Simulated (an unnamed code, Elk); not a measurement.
# How settings move the results for NbRh

```
Nb Rh
1.0
     2.84200    0.00000    0.00000
     0.00000    2.84200    0.00000
     0.00000    0.00000    3.80900
Nb Rh
1 1
Direct
  0.00000 0.00000 0.00000
  0.50000 0.50000 0.50000
```

Atom numbers follow the list: Nb1, Rh2.

The geometry is COD entry 2310202, unchecked; take it as a test cell.

Sphere radii of the base run: Nb 2.41, Rh 2.41 bohr.

Computed with DFT, PBE, all-electron APW+lo, Dirac cores, scalar-relativistic bands (Elk 11.2.3 with local patches).

Numerical set-up: a Γ-centred 10×10×8 k mesh, Fermi–Dirac smearing of 0.0272 eV, R·Kmax = 8 on the mean sphere radius, lmax = 10, no spin polarisation; the unnamed code's LAPW agrees with Elk's plain run of this crystal in finding no gap (where the two part, Elk's levels and gaps are left out). One setting is then changed at a time.

| lmaxo | free energy less the base's (meV/atom) | Nb1 1s below the Fermi level (eV) | charge in the sphere of Nb1 (e) | loops | basis size at Γ |
| --- | --- | --- | --- | --- | --- |
| 7 (base) | 0.0 | 18796.44 | 38.755 | 18 | 163 |
| 4 | ? | 18796.45 | 38.754 | 18 | 163 |
| 5 | ? | 18796.44 | 38.751 | 18 | 163 |
| 9 | -0.2 | 18796.44 | 38.755 | 18 | 163 |

Problem. What belongs in the row "5", column "free energy less the base's (meV/atom)"?

Solution. 1.8.

Problem. Fill in "free energy less the base's (meV/atom)" for the row "4".

Solution. 1.2.

Wall-clock times with 2 atoms in the input: unnamed code, 81 s, on one thread of Arm Neoverse N1 or Arm Neoverse V1 (where recorded). Some hosts were shared, and the unnamed code was a development build.
